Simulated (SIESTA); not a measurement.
**SnSeS in SIESTA: convergence with basis size**

Slab: SnSeS, a slab with vacuum.

```xyz
6
Lattice="3.7602 0.0000 0.0000 -1.8801 3.2564 0.0000 0.0000 0.0000 24.3992" Properties=species:S:1:pos:R:3 pbc="T T T"
Se    0.0000    0.0000    7.5000
Sn    0.0000    2.1710    9.0906
S     1.8801    1.0855   10.5352
Se    0.0000    0.0000   13.8640
Sn    0.0000    2.1710   15.4546
S     1.8801    1.0855   16.8992
```

| Property | Result |
| --- | --- |
| Program | SIESTA 5.4.2 |
| Task | single point |
| Functional | vdW-DF-cx |
| Potentials or basis | PseudoDojo 0.4 standard (PBE files) |
| Basis | SZ (energy shift 0.003 Ry) |
| Grid cutoff | 500 Ry |
| Energy shift | 0.003 Ry |
| k mesh | 6 × 6 × 1 |
| Occupations | fermi-dirac, width 0.05 eV |
| Spin | no spin polarisation |

These are the settings of the first run; the series varies basis size, with any setting tied to it.

Hardware: 1 thread of Arm Neoverse V2 (shared host).

```csv
basis size,"energy less the tightest run, at zero smearing (meV/atom)",largest force (eV/Å),gap on the mesh (eV),SCF cycles,CPU time (s),peak memory (GiB)
SZ,989.97,1.901,1.019,12,98,0.55
SZP,360.33,1.206,0.863,11,120,0.67
DZ,483.07,0.960,0.818,12,110,0.59
DZP,136.47,0.746,0.940,12,150,0.71
DZDP,39.29,0.582,0.892,11,180,0.8
TZP,83.70,0.631,0.921,12,170,0.77
TZDP,0.00,0.552,0.881,11,220,0.86
```

Not settled before the last step: the energy (to 1 meV/atom), the largest force (to 0.005 eV/Å), the gap on the mesh (to 0.01 eV). The tightest run that finished is the yardstick and may itself not be fully converged.

Caveat, for the tightest run too: the potentials were made for another functional, which shifts forces and pressure; spin-orbit coupling is left out, which moves the levels of the heavy elements; the basis of atomic orbitals isn't converged, which shifts pressures, moduli and gaps.
